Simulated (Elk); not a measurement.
## Nb: equation of state with PBEsol

**What was measured.**

From “Pressure effects on the electronic structure and superconductivity of (TaNb)0.67(HfZrTi)0.33 high entropy alloy”, 2019, arxiv:1910.08312, for a bulk crystal of Nb: bulk modulus 169 GPa.

The system is Nb.

```
Nb
1.0
    -1.66395    1.66395    1.66395
     1.66395   -1.66395    1.66395
     1.66395    1.66395   -1.66395
Nb
1
Cartesian
  0.0000 0.0000 0.0000
```

```yaml
Program: Elk 11.2.3 (patched build)
Task: equation of state
Functional: PBEsol
Potentials_or_basis: APW+lo converged
rgkmax: 10
k_mesh: 11 × 11 × 11
Occupations: fermi-dirac, width 0.05 eV
Spin: no spin polarisation
Muffin-tin_radii: Nb 2.55 bohr
gmaxvr: 20
lmaxapw: 10
lmaxo: 8
nrmtscf: 1.5
nxlo: 2
lorbcnd: yes
nempty: 8
epspot: 1e-06
epsengy: 1e-05
maxscl: 120
tforce: yes
```

The equilibrium volume is 17.59 Å³/atom and the bulk modulus is 181 GPa. The pressure derivative of the bulk modulus is 3.3.

Energy against volume, from the lowest point:
```
volume (Å³/atom)  energy (meV/atom)
          17.322               2.10
          17.691               0.00
          18.060               6.39
          18.428              20.60
          18.797              41.95
          19.165              69.84
          19.534             103.62
```

All runs of the series together: 74 s on 4 threads of Arm Neoverse V1, with other jobs on the host.

A measured bulk modulus of Nb is 169 GPa (quoted in “Pressure effects on the electronic structure and superconductivity of (TaNb)0.67(HfZrTi)0.33 high entropy alloy”, 2019, arxiv:1910.08312); the calculated 181 GPa misses it by +7.3 %. The fit is for a static lattice scaled at fixed shape and fixed fractional positions.
